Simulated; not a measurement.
# Nb2N: further runs on a relaxed guess

The task, for Nb2N: compute bands, density of states and charges, tighten the relaxation, test it by its phonons and get its elastic tensor.

Program: an electronic-structure code. Level of theory: DFT PBE, scalar-relativistic, plane waves, PAW. These are calculated values, not measurements.

1 further run of the same task is left out (it didn't finish). Runs told in other sessions of the task aren't counted.

### Step 1. The system as given

It takes space group P-3m1 (No. 164, trigonal). The conventional cell has a = 3.142 Å, b = 3.142 Å, c = 4.845 Å, α = 90.00°, β = 90.00°, γ = 120.00°. Nb (site symmetry 3m) has 3 N at 2.17 Å in its first shell of neighbours. N (site symmetry -3m) is surrounded by 6 Nb at 2.17 Å.

Structure file:

```
CELL_PARAMETERS angstrom
3.14171 0.00000 0.00000
-1.57085 2.72080 0.00000
0.00000 0.00000 4.84525
ATOMIC_POSITIONS crystal
Nb 0.66667 0.33333 0.25352
Nb 0.33333 0.66667 0.74648
N 0.00000 0.00000 0.50000
```

At a tolerance of 0.05 Å it has space group P-3m1 (No. 164); it has 13.81 Å³/atom, an uncorrected energy of -0.81 eV/atom over the elements.

### Step 2. Bands, states and charges

The input, input.yaml:

```yaml
crystal:
  lattice:
    - [3.1417095947, -2.9e-09, 0.0]
    - [-1.5708547949, 2.7208003218, 0.0]
    - [0.0, 0.0, 4.845252726]
  atoms:
    - { symbol: Nb, position: [0.6666666667, 0.3333333333, 0.2535212656] }
    - { symbol: Nb, position: [0.3333333333, 0.6666666667, 0.7464787344] }
    - { symbol: "N", position: [0.0, 0.0, 0.5] }
basis:
  ecutwfc: 420
kpoints:
  mp_grid: { grid: [18, 18, 10] }
  band_path:
    path:
      - [[0.0, 0.0, 0.0], [0.5, 0.0, 0.0], [0.33333333, 0.33333333, 0.0], [0.0, 0.0, 0.0], [0.0, 0.0, 0.5], [0.5, 0.0, 0.5], [0.33333333, 0.33333333, 0.5], [0.0, 0.0, 0.5]]
      - [[0.5, 0.0, 0.5], [0.5, 0.0, 0.0]]
      - [[0.33333333, 0.33333333, 0.5], [0.33333333, 0.33333333, 0.0]]
    npoints: 14
hamiltonian:
  xc: pbe
scf:
  occupations: { method: gaussian, width: 0.1 }
  n_extra_bands: 7
output:
  forces: true
  stress: true
  eigenvalues: true
  populations: true
  dos: { projected: true, de: 0.02, nscf_kmesh: { grid: [22, 22, 12] } }
  bader: true
  write_density: true
  write_potential: true
  elf: true
  volumetric_format: npy
```

The run is started by

```console
dft run input.yaml --threads 1 --pin off --max-ram 2560MiB --backend cpu --events-out ev --progress --plain --runs-dir out
```

Output:

```text
Warning: RAYON_NUM_THREADS=1 ignored (pool sized by the plan → 1); use --threads N
scf.n_extra_bands = 7 over 16 filled bands (N_el = 31.0): the run solves 23 bands
Engine: dft, aarch64-unknown-linux-gnu
Pseudopotentials: kind: paw
Pseudopotential: Nb, paw, valence charge 13, recommended cutoff 420 eV (normal), Nb.paw
Pseudopotential: N, paw, valence charge 5, recommended cutoff 420 eV (normal), N.paw
Functional definition: PBE
  parameter kappa = 0.804
  parameter beta = 0.06672455060314922
  exchange = pbe_x(kappa = kappa, mu = beta*pi^2/3)
  correlation = pbe_c(beta = beta)
Crystal: 3 atoms, lattice volume = 41.417 Å³
Basis set: ecut = 420 eV, 797 PW (Γ), exchange–correlation on 48×48×72 points (8 copies of the dense FFT grid, shifted against one another)
Bands: 23, of which v1, the nominal top of the filled ones, is band 16 counted from 1 (15 counted from 0)
Symmetry: 12 space group operations
Space group: P-3m1 (ITA 164), of the structure as read, at distance tolerance 3.5e-5 Å
k-points: 330 of 3240
Non-local potential: Nb, projectors of the file, l = 0: 3, l = 1: 2, l = 2: 2, l = 3: 1
Non-local potential: N, projectors of the file, l = 0: 2, l = 1: 2, l = 2: 1
PAW form: soft (Blöchl's): semilocal exchange-correlation on the pseudo side does not see the compensation charge
PAW one-centre angular grid: Nb, 590 points (default); XC on 64 Gauss nodes
PAW one-centre angular grid: N, 110 points (default); XC on 64 Gauss nodes
Initial density: superposition of atomic densities (neutral atoms: chi_scale 0, normalization atom), corrected by the library's trained network
Initial wavefunctions: pseudopotential atomic-orbital guess
Functional: x = pbe(κ = 0.804, μ = 0.2195149727645171), c = pbe(β = 0.06672455060314922)
SCF iter   1: F=—  HF=-9491.015285 eV  |F-HF|=—  |Δ(HF+E_count)|=         —  Δρ=4.85e-3  dr2=5.25e-3  ethr=1.77e-3  ⟨swp⟩=5.1  Hψ=34866  notcnv=0  defer=1
preconditioner: auto → Kerker (q_TF=auto, 2.600 Å⁻¹)  [metal: Δε(μ)=0.006 eV  Ē_g=8.629 eV  σ=0.100 eV  W_gap=0.04  n_scr=10 (ndim 8)  ℏωp=22.3 eV  f_vac=0.000  D(μ)=1.17/eV (n_scr^D=2)]
SCF iter   2: F=—  HF=-9491.014718 eV  |F-HF|=—  |Δ(HF+E_count)|=   5.67e-4  Δρ=2.82e-3  dr2=2.10e-3  ethr=1.69e-5  ⟨swp⟩=1.0  Hψ=10230  notcnv=0  defer=1
SCF iter   3: F=—  HF=-9491.014764 eV  |F-HF|=—  |Δ(HF+E_count)|=   4.67e-5  Δρ=4.10e-4  dr2=6.30e-5  ethr=6.78e-6  ⟨swp⟩=2.5  Hψ=9466  notcnv=0  defer=1
SCF iter   4: F=—  HF=-9491.014765 eV  |F-HF|=—  |Δ(HF+E_count)|=   1.08e-6  Δρ=9.55e-5  dr2=4.99e-6  ethr=2.03e-7  ⟨swp⟩=2.7  Hψ=9545  notcnv=0  defer=1
SCF iter   5: F=—  HF=-9491.014765 eV  |F-HF|=—  |Δ(HF+E_count)|=   7.03e-7  Δρ=2.38e-5  dr2=3.02e-7  ethr=1.61e-8  ⟨swp⟩=2.0  Hψ=8224  notcnv=0  defer=1
SCF iter   6: F=-9491.014765 eV  HF=-9491.014765 eV  |F-HF|=4.98e-9  |Δ(HF+E_count)|=   3.26e-8  Δρ=5.35e-6  dr2=1.35e-8  ethr=3.23e-10  ⟨swp⟩=10.3  Hψ=42234  notcnv=0
SCF 1 converged in 6 iterations: F = -9491.014765 eV  dr2 = 1.35e-8
NSCF: frozen V_eff on 129 k-points
NSCF: frozen V_eff on 564 k-points
SCF converged after 6 iterations
Free energy (F): -9491.014765 eV
Harris-Foulkes:  -9491.014765 eV  (|F-HF|=4.98e-9)
Internal energy: -9491.008902 eV  (E = F + TS)
E sigma→0 (E₀):  -9491.011833 eV
Entropy (-TS):   -0.005863 eV (-1.954 meV/atom)
Fermi energy:    18.131790 eV
--- Per-component energies (eV) ---
  E_band       = -120.231840
  E_kinetic    = 919.815152
  E_local      = -1589.687070  (includes V_loc(G=0)·N_el)
  E_nonlocal   = 281.998358
  E_hartree    = 501.859612
  E_xc         = -412.062792
  E_vxc        = -503.579998  (∫ρ·V_xc dr)
  E_paw        = -6272.849565  (= ΣΔE_a)
  E_vpaw       = -232.496242  (= ΣTr[D̂ρ^β])
  E_aug_tail   = 0.000112  (compensation charges beyond the density's cutoff)
  E_ewald      = -2920.082709
  E_smearing   = -0.005863  (= −TS)
  E_closure    = -0.000000  (closes the sum)
  Σ components = -9491.014765   (vs F -9491.014765, Δ=0.00e0)
--- Forces (eV/Å), atoms counted from 1 ---
  atom   1  Nb     0.00000000     0.00000000     0.00052040
  atom   2  Nb     0.00000000    -0.00000000    -0.00052040
  atom   3  N      0.00000000    -0.00000000     0.00000000
  max |Σ_I F_I| component: 3.70e-17 eV/Å
--- Stress (GPa, compression-positive) ---
       -0.016620       0.000000       0.000000
        0.000000      -0.016620      -0.000000
        0.000000      -0.000000      -0.023075
  P = ⅓ Tr σ = -0.0188 GPa (-0.188 kbar)
--- Band table (eV; the first three rows and the last of 330) ---
  k-point 0: bands = ["-37.3819", "-37.2066", "-14.0024", "-13.1726", "-13.1726", "-13.0290", "-13.0290", "-12.8663", "1.8294", "10.7943", "12.3085", "12.3085", "14.8461", "17.7105", "17.7947", "17.7947", "18.2400", "18.2400", "18.8213", "19.3532", "19.3532", "23.7664", "24.1150"]
  k-point 1: bands = ["-37.3779", "-37.2108", "-13.9780", "-13.1691", "-13.1691", "-13.0326", "-13.0326", "-12.8947", "1.8440", "10.7701", "12.2931", "12.2931", "14.9280", "17.5456", "17.6836", "17.6836", "18.3448", "18.3448", "19.0059", "19.5005", "19.5005", "23.4169", "23.9358"]
  k-point 2: bands = ["-37.3662", "-37.2228", "-13.9075", "-13.1591", "-13.1591", "-13.0427", "-13.0427", "-12.9759", "1.8824", "10.7076", "12.2538", "12.2538", "15.1587", "17.2295", "17.4534", "17.4534", "18.6461", "18.6461", "19.3642", "19.8255", "19.8255", "22.6555", "23.4539"]
  k-point 329: bands = ["-37.2097", "-37.2097", "-13.7590", "-13.7590", "-13.6868", "-13.5105", "-13.0535", "-13.0535", "2.2857", "11.4356", "11.4356", "12.4309", "16.2956", "16.7533", "16.7533", "18.4235", "18.6225", "18.6225", "21.8042", "21.8042", "22.8791", "23.0605", "26.0416"]
--- Löwdin populations: 3 sites ---
  site symbol       q [e]
     0     Nb     12.6461
     1     Nb     12.6461
     2      N      5.5503
  spilling = 0.005082 (of n_electrons = 31.000000)
--- Bader charges: 3 sites ---
  site symbol  charge [e]  shift [e]
     0     Nb      0.8486     0.0003
     1     Nb      0.8486     0.0003
     2      N     -1.6971     0.0007
  estimated error of the sums over rays = 3.5e-4 e
```

Wall time 50 s (1 thread of Arm Neoverse V2, shared host); peak memory 0.59 GiB.

Per atom:

```
atom  Löwdin electrons  Bader charge (e)  Bader volume (Å³)
 Nb1             12.65             +0.85               15.7
 Nb2             12.65             +0.85               15.7
  N3              5.55             -1.70               10.0
```

The Löwdin counts miss 0.16 of the 31 electrons, which the atomic orbitals do not span, so they are no charges.

From bands.tsv, the levels nearest the Fermi level at the path's corners, in eV from the Fermi level:

```
point  band 12  band 13  band 14  band 15  band 16  band 17  band 18  band 19
    Γ    -5.82    -3.29    -0.42    -0.34    -0.34     0.11     0.11     0.69
    M    -5.78    -3.96    -2.00    -0.88     1.62     1.96     3.12     3.12
    K    -5.55    -2.88    -2.29    -2.29     1.59     1.59     2.58     2.85
    Γ    -5.82    -3.29    -0.42    -0.34    -0.34     0.11     0.11     0.69
    A    -5.97    -1.94    -1.80    -1.10    -1.10     1.77     1.77     1.89
    L    -5.70    -2.89    -1.52    -1.28     0.35     0.75     2.45     2.81
    H    -5.70    -1.84    -1.38    -1.38     0.29     0.49     0.49     3.67
    A    -5.97    -1.94    -1.80    -1.10    -1.10     1.77     1.77     1.89
    L    -5.70    -2.89    -1.52    -1.28     0.35     0.75     2.45     2.81
    M    -5.78    -3.96    -2.00    -0.88     1.62     1.96     3.12     3.12
    H    -5.70    -1.84    -1.38    -1.38     0.29     0.49     0.49     3.67
    K    -5.55    -2.88    -2.29    -2.29     1.59     1.59     2.58     2.85
```

States per cell in windows of 1 eV, from dos.tsv and pdos.tsv (zero at the Fermi level):

| from | to | total | Nb 5s | Nb 4d | N 2p |
| --- | --- | --- | --- | --- | --- |
| -7 | -6 | 2.64 | 0.18 | 0.83 | 1.53 |
| -6 | -5 | 2.49 | 0.02 | 0.81 | 1.61 |
| -5 | -4 | 0.00 | 0.00 | 0.00 | 0.00 |
| -4 | -3 | 0.64 | 0.01 | 0.60 | 0.01 |
| -3 | -2 | 2.50 | 0.33 | 1.96 | 0.09 |
| -2 | -1 | 2.63 | 0.23 | 2.08 | 0.16 |
| -1 | 0 | 1.23 | 0.03 | 1.11 | 0.06 |
| 0 | 1 | 1.78 | 0.01 | 1.58 | 0.15 |
| 1 | 2 | 2.96 | 0.04 | 2.54 | 0.32 |
| 2 | 3 | 2.91 | 0.05 | 2.55 | 0.23 |

The solved bands begin to run out at 3.7 eV, so nothing above is shown.

A further 19 or so states lie below the table's range.

Density in a lattice plane of the grid's cell (edges 3.14 and 4.85 Å, at 0.000 of the third edge), which holds N.

Values in e/Å³, 12 rows by 8 columns:
```
0.14 0.15 0.19 0.26 0.30 0.26 0.19 0.15
0.16 0.17 0.23 0.43 0.59 0.43 0.23 0.17
0.26 0.25 0.30 0.61 0.90 0.60 0.30 0.25
0.82 0.62 0.40 0.47 0.63 0.47 0.40 0.62
2.81 1.86 0.65 0.34 0.32 0.34 0.65 1.86
3.56 2.89 0.85 0.33 0.25 0.33 0.85 2.89
2.81 1.86 0.65 0.34 0.32 0.34 0.65 1.86
0.82 0.62 0.40 0.47 0.63 0.47 0.40 0.62
0.26 0.25 0.30 0.60 0.90 0.61 0.30 0.25
0.16 0.17 0.23 0.43 0.59 0.43 0.23 0.17
0.14 0.15 0.19 0.26 0.30 0.26 0.19 0.15
0.13 0.14 0.18 0.22 0.24 0.22 0.18 0.14
```
Columns run along the first of these edges and rows up along the second, over one cell in 8 and 12 even steps from the bottom left corner. Atoms in the plane (fractional): N at (0.00, 0.50).

ELF in the same plane.

Ten even steps from ' ' (0.05) to '@' (0.80):
```
==========----::::::----========
==------::::........::::::------
--::::........::::::........::::
::::........::--==--::........::
==--::......--==++==--......::--
##**++--....::--==--::....--++**
@@@@%%**--....::::::....--**%%@@
@@@@@@@@**::..........::**@@@@@@
--++%%@@%%++::......::++%%@@%%++
  ::##@@@@**--::..::--**@@@@##::
--++%%@@%%++::......::++%%@@%%++
@@@@@@@@**::..........::**@@@@@@
@@@@%%**--....::::::....--**%%@@
##**++--....::--==--::....--++**
==--::......--==++==--......::--
::::........::--==--::........::
--::::........::::::........::::
==------::::::........::::------
==========----::::::----========
++++++++======------======++++++
```
Columns run along the first of these edges and rows up along the second, over one cell in 16 and 20 even steps from the bottom left corner. Atoms in the plane (fractional): N at (0.00, 0.50).

Both are smooth fields of the valence electrons: close to the nuclei they are not physical.

Outside the cores ELF peaks at 0.80 in the shell around N, 0.7 Å from N; 0.73 between the atoms, 1.8 Å from Nb.

### Step 3. A stricter relaxation, on the response runs' mesh and smearing

The input, input.yaml:

```yaml
crystal:
  lattice:
    - [3.1417095947, -2.9e-09, 0.0]
    - [-1.5708547949, 2.7208003218, 0.0]
    - [0.0, 0.0, 4.845252726]
  atoms:
    - { symbol: Nb, position: [0.6666666667, 0.3333333333, 0.2535212656] }
    - { symbol: Nb, position: [0.3333333333, 0.6666666667, 0.7464787344] }
    - { symbol: "N", position: [0.0, 0.0, 0.5] }
basis:
  ecutwfc: 420
kpoints:
  mp_grid: { grid: [18, 18, 10] }
hamiltonian:
  xc: pbe
scf:
  occupations: { method: fermi_dirac, width: 0.15 }
output:
  forces: true
  stress: true
  eigenvalues: true
  write_density: true
  write_potential: true
  elf: true
  volumetric_format: npy
relax:
  adjacent_minimum: "off"
  f_tol: 0.001
  max_steps: 60
  cell: { stress_tol: 0.01 }
```

The run is started by

```console
dft run input.yaml --threads 1 --pin off --max-ram 2560MiB --backend cpu --events-out ev --progress --plain --runs-dir out
```

Output, cut to the lines that bear on the results:

```text
Warning: RAYON_NUM_THREADS=1 ignored (pool sized by the plan → 1); use --threads N
band count auto-derived: 21 (N_el = 31.0; filled up to band 16; 20 by the electrons, moments and atoms)
[...]
[... 4 set-up lines as earlier in the session ...]
[...]
Crystal: 3 atoms, lattice volume = 41.417 Å³
Basis set: ecut = 420 eV, 797 PW (Γ), exchange–correlation on 48×48×72 points (8 copies of the dense FFT grid, shifted against one another)
Bands: 21, of which v1, the nominal top of the filled ones, is band 16 counted from 1 (15 counted from 0)
[... 2 set-up lines as earlier in the session ...]
k-points: 330 of 3240
[...]
--- Stress (GPa, compression-positive) ---
       -0.001998      -0.000000      -0.000000
       -0.000000      -0.001998       0.000000
       -0.000000       0.000000       0.004570
  P = ⅓ Tr σ = 0.0002 GPa (0.002 kbar)
--- Band table (eV; the first three rows and the last of 330) ---
[... band rows left out ...]
[...]
--- Relaxed structure (5 steps of the walk, 4 accepted, 1 SCFs on fresh bases) ---
  F+E_penalty+E_count = -9491.05859064 eV   max|allowed force component| = 3.054e-5 eV/Å   (the final SCF, on the basis selected at the relaxed cell)
  cell:  # Å, volume = 41.4291 Å³
    - [3.140262741680547, -2.8631889295949246e-9, -1.5158030383950366e-19]
    - [-1.570131368360679, 2.7195473102847183, 2.2737045604636334e-19]
    - [-2.3377236420846887e-19, 2.699370758183362e-19, 4.851131178112195]
  atoms:
    - { symbol: Nb, position: [0.6666666666666666, 0.33333333333333326, 0.252954972369654] }
    - { symbol: Nb, position: [0.3333333333333333, 0.6666666666666666, 0.747045027630346] }
    - { symbol: N, position: [1.0682892660272949e-34, -1.986115255149337e-34, 0.4999999999999999] }
```

It took 96 s on 1 thread of Arm Neoverse V2, shared host; peak memory 0.52 GiB.

Relaxation path:

```
step  E - E(step 1) (eV/cell)  largest force component (eV/Å)  pressure (GPa)  volume (Å³)
   1                   0.0000                          0.0554            0.24        41.42
   2                   0.0000                          0.0493            0.38        41.34
   3                  -0.0001                          0.0052           -0.06        41.44
   4                  -0.0002                          0.0004            0.04        41.42
   5                  -0.0002                          0.0000            0.00        41.43
   6                  -0.0002                          0.0000            0.00        41.43
```

Step 1 is the start. Step 6 repeats the geometry before it on a plane-wave basis chosen anew for that cell, so its energy need not be comparable with the rows above. Step 2 was tried and not accepted.

|  | before | after | change |
| --- | --- | --- | --- |
| a (Å) | 3.142 | 3.140 | 0.0 % |
| b (Å) | 3.142 | 3.140 | 0.0 % |
| c (Å) | 4.845 | 4.851 | +0.1 % |
| volume (Å³/atom) | 13.81 | 13.81 | 0.0 % |
| shortest distance (Å) | 2.172 | 2.173 | +0.1 % |
| space group (0.01 Å) | P-3m1 | P-3m1 | same |

Forces and stress were held to the start's 12 operations: a distortion of lower symmetry was not tested.

Density in a lattice plane of the grid's cell (edges 3.14 and 4.85 Å, at 0.333 of the third edge), which holds Nb.

Ten even steps from '0' (0.17 e/Å³) to '9' (5.16 e/Å³):
```
0000000000000000
0000000000000000
0000000000000000
0011100000000000
0111100000000000
0011100000000000
0011000000000000
0000000000000000
0000000000000000
0000000000000000
0000000000111000
0000000013443210
0000000246887521
0000001369999741
0000001479989852
0000001369999741
0000000136787420
0000000012333100
0000000000110000
0000000000000000
```
Columns run along the first of these edges and rows up along the second, over one cell in 16 and 20 even steps from the bottom left corner. Atoms in the plane (fractional): Nb at (0.67, 0.25).

ELF in the same plane.

Values, 12 rows by 8 columns:
```
0.23 0.17 0.18 0.30 0.54 0.66 0.65 0.47
0.18 0.27 0.25 0.20 0.43 0.68 0.63 0.31
0.21 0.38 0.35 0.20 0.27 0.50 0.44 0.20
0.16 0.25 0.23 0.16 0.21 0.32 0.29 0.17
0.28 0.32 0.31 0.26 0.22 0.22 0.22 0.24
0.45 0.58 0.55 0.35 0.17 0.17 0.16 0.22
0.28 0.53 0.47 0.19 0.34 0.59 0.54 0.23
0.16 0.28 0.22 0.24 0.73 0.67 0.72 0.62
0.21 0.21 0.17 0.40 0.77 0.24 0.48 0.75
0.18 0.32 0.25 0.28 0.73 0.71 0.75 0.63
0.23 0.48 0.41 0.19 0.31 0.55 0.49 0.23
0.38 0.38 0.38 0.36 0.29 0.27 0.27 0.32
```
Columns run along the first of these edges and rows up along the second, over one cell in 8 and 12 even steps from the bottom left corner. Atoms in the plane (fractional): Nb at (0.67, 0.25).

Both are smooth fields of the valence electrons: close to the nuclei they are not physical.

The highest ELF values outside the cores: 0.80 in the shell around N, 0.7 Å from N; 0.72 between the atoms, 1.8 Å from Nb.

### Step 4. Zone-centre modes

The input, input.yaml:

```yaml
crystal:
  lattice:
    - [3.1402627417, -2.9e-09, 0.0]
    - [-1.5701313684, 2.7195473103, 0.0]
    - [0.0, 0.0, 4.8511311781]
  atoms:
    - { symbol: Nb, position: [0.6666666667, 0.3333333333, 0.2529549724] }
    - { symbol: Nb, position: [0.3333333333, 0.6666666667, 0.7470450276] }
    - { symbol: "N", position: [0.0, 0.0, 0.5] }
basis:
  ecutwfc: 420
kpoints:
  mp_grid: { grid: [18, 18, 10] }
hamiltonian:
  xc: pbe
scf:
  occupations: { method: fermi_dirac, width: 0.15 }
output:
  eigenvalues: true
phonons:
  method: dfpt
  eigenvectors: true
```

The run is started by

```console
dft run input.yaml --threads 1 --pin off --max-ram 2560MiB --backend cpu --events-out ev --progress --plain --runs-dir out
```

Output:

```text
Warning: RAYON_NUM_THREADS=1 ignored (pool sized by the plan → 1); use --threads N
band count auto-derived: 21 (N_el = 31.0; filled up to band 16; 20 by the electrons, moments and atoms)
[... 9 set-up lines as earlier in the session ...]
Crystal: 3 atoms, lattice volume = 41.429 Å³
Basis set: ecut = 420 eV, 797 PW (Γ), exchange–correlation on 48×48×72 points (8 copies of the dense FFT grid, shifted against one another)
Bands: 21, of which v1, the nominal top of the filled ones, is band 16 counted from 1 (15 counted from 0)
[... 1 set-up line as earlier in the session ...]
k-points: 866 of 3240 (irreducible under 2 space group operations, time reversal used)
[... 8 set-up lines as earlier in the session ...]
SCF iter   1: F=—  HF=-9491.059182 eV  |F-HF|=—  |Δ(HF+E_count)|=         —  Δρ=4.80e-3  dr2=4.91e-3  ethr=1.77e-3  ⟨swp⟩=5.1  Hψ=184457  notcnv=0  defer=32
automatic band count: the SCF goes on with 26 bands, as 21 were too few: they end inside the smearing window of the response
preconditioner: auto → Kerker (q_TF=auto, 2.600 Å⁻¹)  [metal: Δε(μ)=0.005 eV  Ē_g=10.635 eV  σ=0.150 eV  W_gap=0.01  n_scr=10 (ndim 8)  ℏωp=22.3 eV  f_vac=0.000  D(μ)=1.30/eV (n_scr^D=8)]
SCF iter   2: F=—  HF=-9491.058527 eV  |F-HF|=—  |Δ(HF+E_count)|=   6.55e-4  Δρ=2.79e-3  dr2=1.94e-3  ethr=1.59e-5  ⟨swp⟩=1.0  Hψ=29450  notcnv=0  defer=33
SCF iter   3: F=—  HF=-9491.058597 eV  |F-HF|=—  |Δ(HF+E_count)|=   6.99e-5  Δρ=4.00e-4  dr2=5.79e-5  ethr=6.26e-6  ⟨swp⟩=2.2  Hψ=28554  notcnv=0  defer=33
SCF iter   4: F=—  HF=-9491.058592 eV  |F-HF|=—  |Δ(HF+E_count)|=   4.99e-6  Δρ=9.03e-5  dr2=4.04e-6  ethr=1.87e-7  ⟨swp⟩=1.4  Hψ=24734  notcnv=0  defer=33
SCF iter   5: F=—  HF=-9491.058591 eV  |F-HF|=—  |Δ(HF+E_count)|=   1.25e-6  Δρ=2.36e-5  dr2=2.86e-7  ethr=1.30e-8  ⟨swp⟩=1.4  Hψ=22551  notcnv=0  defer=33
SCF iter   6: F=—  HF=-9491.058591 eV  |F-HF|=—  |Δ(HF+E_count)|=   1.87e-7  Δρ=5.15e-6  dr2=1.18e-8  ethr=9.21e-10  ⟨swp⟩=2.0  Hψ=24131  notcnv=0  defer=33
SCF iter   7: F=—  HF=-9491.058591 eV  |F-HF|=—  |Δ(HF+E_count)|=  1.66e-10  Δρ=7.24e-7  dr2=2.64e-10  ethr=3.80e-11  ⟨swp⟩=2.1  Hψ=24900  notcnv=0  defer=33
SCF iter   8: F=—  HF=-9491.058591 eV  |F-HF|=—  |Δ(HF+E_count)|=  3.64e-12  Δρ=1.73e-7  dr2=1.01e-11  ethr=1.00e-12  ⟨swp⟩=2.3  Hψ=31445  notcnv=0  defer=33
SCF iter   9: F=-9491.058591 eV  HF=-9491.058591 eV  |F-HF|=1.82e-12  |Δ(HF+E_count)|=  3.64e-12  Δρ=3.85e-8  dr2=8.09e-13  ethr=1.00e-12  ⟨swp⟩=7.5  Hψ=81563  notcnv=0
SCF 1 converged in 9 iterations: F = -9491.058591 eV  dr2 = 8.09e-13
DFPT response loops at Γ: preconditioner auto → Kerker (q_TF=auto, 2.600 Å⁻¹) (partly filled bands, converged f_vac=0.000); β = 1.00, the filter's whole step (`scf.mixing.beta` (0.50) is not read by the response loops under this deck's `scf.mixing.preconditioner`; to damp them name `kerker` or `kerker_dos`, under which they read `scf.mixing.beta`, and type it under 1.00, their step now; both keys bind the ground state too); Broyden in place of MSR1
the response loops of the zone centre start from zero, take more passes and end by a threshold: the memory limit or budget leaves too little room for the subspace of the ground state's own states beside the solves, or none could be made (phonons.method)
```

Wall time 6.7 min (1 thread of Arm Neoverse V2, shared host).

Time ran out before the run ended; nothing from it is used below.

[end of part 1 of 2]
